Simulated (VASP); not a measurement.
A run of VASP 6.6.1:

File INCAR:

```
SYSTEM = SrMg3
ALGO = Fast
EDIFF = 1E-7
EDIFFG = -0.01
ENCUT = 600
GGA = PE
IBRION = 2
ISIF = 3
ISMEAR = -1
LASPH = .True.
LCHARG = .False.
LREAL = .False.
LWAVE = .False.
NELM = 60
NSW = 40
PREC = Accurate
SIGMA = 0.05
```

The input KPOINTS:

```
k-points
0
Gamma
  6 4 3
  0 0 0
```

Contents of POSCAR:

```
SrMg3
1.0
    3.4819150000      0.0000000000      0.0000000000
    0.0000000000      5.4448420000      0.0000000000
    0.0000000000      0.0000000000      6.3034160000
Sr Mg
1 3
Direct
    0.5000000000      0.0000000000      0.1617390000
    0.5000000000      0.5000000000      0.8085480000
    0.0000000000      0.5000000000      0.3733820000
    0.0000000000      0.0000000000      0.6563310000
```

Potentials or basis: VASP PAW PBE potentials, release 64 (Sr_sv_GW, Mg_sv_GW).

Run with:

```bash
$ cat potpaw_PBE.64/Sr_sv_GW/POTCAR potpaw_PBE.64/Mg_sv_GW/POTCAR > POTCAR
$ mpirun -np 1 vasp_std > vasp.out
```

Hardware: 1 thread of Intel(R) Xeon(R) Platinum 8259CL CPU @ 2.50GHz (Skylake/Cascade Lake), with other jobs on the host.

Question: Estimate the wall time of this run.

Answer: Run time: 75 min on 1 thread of Intel(R) Xeon(R) Platinum 8259CL CPU @ 2.50GHz (Skylake/Cascade Lake) (shared host), peak memory 0.33 GiB. Counts: scf iterations 755, k points 24, ion steps 18.
